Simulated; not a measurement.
# V₂O₅: field gradients at two levels of theory

Cell: a measured structure from the Crystallography Open Database (COD), its atoms then relaxed with PBE in this cell.

Space group Pmmn:1 (No. 59); a = 3.5640, b = 11.5120, c = 4.3680 Å.

```csv
site,Wyckoff,site symmetry,x,y,z
V,4e,m..,0.0000,0.8515,0.1133
O5,4e,m..,0.0000,0.8550,0.4759
O9,4e,m..,0.0000,0.6809,0.9947
O13,2a,mm2,0.0000,0.0000,0.0017
```

One atom of each set is listed.

First run. All values are calculated (DFT, PBE, plane waves and PAW, scalar-relativistic, 420 eV cutoff, Γ-centred 7×2×6 k-points, Fermi–Dirac smearing 0.02 eV), not measured.

```csv
site,V_zz (10²¹ V/m²),η
V,-0.78,0.44
O5,-1.21,0.69
O9,-5.07,0.70
O13,-5.96,0.00
```

Second run. The same atoms and settings, except that the functional is PBEsol.

Question: What does the second run give?

Answer: 

```tsv
site	V_zz	η	change of V_zz
V	-0.87	0.38	-0.09
O5	-1.41	0.59	-0.20
O9	-4.95	0.68	+0.12
O13	-5.88	0.05	+0.08
```

The largest change of V_zz is on O5, from -1.21 to -1.41. In per cent, |V_zz| changes by +11 on V, -3 to +17 on O (all sites that start above 0.5).

For the second run: The largest force is 0.4 eV/Å, so the atoms aren't at the calculated equilibrium and relaxing them would move these values.

Time and hardware: of two timed runs behind this (inputs of 14 atoms), the shorter needed 11 s of wall time and the longer 24 s, on 4 threads of Intel Xeon Platinum 8259CL (Skylake/Cascade Lake). Launch command: `dft run input.yaml --threads 4 --pin off --max-ram 8192MiB --backend cpu --events-out ev --progress --plain --runs-dir out`. The hosts were shared, and the program was a development build.
